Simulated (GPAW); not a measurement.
HoSe:

```
Ho Se
1.0
     0.00000    2.84000    2.84000
     2.84000    0.00000    2.84000
     2.84000    2.84000    0.00000
Ho Se
1 1
Direct
  0.00000 0.00000 0.00000
  0.50000 0.50000 0.50000
```

| Property | Result |
| --- | --- |
| Program | GPAW 26.7.0 |
| Task | relaxation of cell and atoms |
| Functional | PBE |
| Potentials or basis | GPAW PAW data sets (gpaw-data 1.2.1) |
| Cutoff | 800 eV |
| Basis | pw |
| k mesh | 6 × 6 × 6 |
| Occupations | fermi-dirac, width 0.05 eV |
| Spin | collinear spin, ferromagnetic start |
| Starting moments | [4.0, 0.0] μB |

At the start: pressure 6.1 GPa; volume 22.91 Å³/atom.

Where does the relaxation end?

Over 4 steps the energy falls by 35.2 meV/atom and the volume is 25.01 Å³/atom (+9.2 %); space group Fm-3m (No. 225, to 0.05 Å); moment 3.29 μB per cell.

Step by step:
| step | energy change (eV) | largest force (eV/Å) | pressure (GPa) | volume (Å³) |
| --- | --- | --- | --- | --- |
| 1 | 0.0000 | 0.0000 | 6.15 | 45.81 |
| 2 | -0.0283 | 0.0000 | 4.64 | 46.68 |
| 3 | -0.0703 | 0.0000 | 0.40 | 49.70 |
| 4 | -0.0704 | 0.0000 | 0.03 | 50.01 |

Final structure:
```yaml
crystal:
  lattice:
    - [0.00000, 2.92431, 2.92431]
    - [2.92431, 0.00000, 2.92431]
    - [2.92431, 2.92431, 0.00000]
  atoms:
    - { symbol: Ho, position: [0.00000, 0.00000, 0.00000] }
    - { symbol: Se, position: [0.50000, 0.50000, 0.50000] }
```

Caveat: one-centre terms of the f shell are cut off; the magnetic or orbital state may not be the lowest; each step starts from the last one's moments, so a moment once lost doesn't come back; the real-space grid changes only in steps as the cell moves; without U or exact exchange the f levels are misplaced, which can close gaps and shift moments and volumes.

The PBE cell relaxation behind this (2 atoms in its input) needed 5.3 min on one thread of Arm Neoverse V1. The host was shared with other jobs, which can slow a run.
